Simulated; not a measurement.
input.yaml for ZrNb

```yaml
crystal:
  lattice:
    - [1.720188, -2.439556, 0.0]
    - [1.720188, 2.439556, 0.0]
    - [0.0, 0.0, 4.869488]
  atoms:
    - { symbol: Zr, position: [0.5, 0.5, 0.5] }
    - { symbol: Nb, position: [0.0, 0.0, 0.0] }
basis:
  ecutwfc: 420
kpoints:
  mp_grid: { grid: [6, 6, 4] }
hamiltonian:
  xc: pbe
scf:
  occupations: { method: gaussian, width: 0.1 }
  lower_state_search: standard
  eigensolver: { mixed_precision: false }
  max_iter: 72
output:
  forces: true
  stress: true
  eigenvalues: true
```

Command:

```bash
dft run input.yaml --threads 1 --pin off --max-ram 1331MiB --backend cpu --events-out ev --progress --plain --runs-dir out
```

From the log (HF is the Harris–Foulkes energy, dr2 the density residual in eV):

```text
Pseudopotential: Zr, paw, valence charge 12, recommended cutoff 420 eV (normal)
Pseudopotential: Nb, paw, valence charge 13, recommended cutoff 420 eV (normal)
Crystal: 2 atoms, lattice volume = 40.870 Å³
Basis set: ecut = 420 eV, 773 PW (Γ), exchange–correlation on 40×40×72 points (8 copies of the dense FFT grid, shifted against one another)
Bands: 17, of which v1, the nominal top of the filled ones, is band 13 counted from 1 (12 counted from 0)
Symmetry: 8 space group operations
Space group: Cmmm (ITA 65), of the structure as read, at distance tolerance 3.4e-5 Å
k-points: 39 of 144
Initial density: superposition of atomic densities, corrected by the library's trained network
SCF iter   1: HF=-8735.849695 eV  Δρ=4.55e-3  dr2=2.32e-2
SCF iter   2: HF=-8735.849239 eV  Δρ=3.42e-3  dr2=1.47e-2
SCF iter   3: HF=-8735.848005 eV  Δρ=8.43e-4  dr2=2.19e-4
SCF iter   4: HF=-8735.847962 eV  Δρ=2.99e-4  dr2=8.30e-5
SCF iter   5: HF=-8735.847950 eV  Δρ=1.08e-4  dr2=1.46e-5
SCF iter   6: HF=-8735.847948 eV  Δρ=1.98e-5  dr2=1.35e-7
SCF iter   7: F=-8735.847948 eV  HF=-8735.847948 eV  Δρ=5.11e-6  dr2=4.84e-9
SCF 1 converged in 7 iterations: F = -8735.847948 eV  dr2 = 4.84e-9
SCF converged after 7 iterations
Free energy (F): -8735.847948 eV
E sigma→0 (E₀):  -8735.833640 eV
Entropy (-TS):   -0.028617 eV (-14.308 meV/atom)
Fermi energy:    15.668226 eV
--- Forces (eV/Å), atoms counted from 1 ---
  atom   1  Zr    -0.00000000     0.00000000     0.00000000
  atom   2  Nb    -0.00000000     0.00000000     0.00000000
--- Stress (GPa, compression-positive) ---
       -1.084624       0.000000       0.000000
        0.000000      -2.177194       0.000000
        0.000000       0.000000      -1.869641
  P = ⅓ Tr σ = -1.7105 GPa (-17.105 kbar)
```

The inputs are trials, many of them unsound on purpose. Their numbers show the effect of the settings and aren't properties of the material.

Cost: of two timed runs behind this (PBE single point; inputs of 2 atoms), the shorter took 3 s of wall time and the longer 3.2 s, on one thread (processor not recorded). The program was a development build.
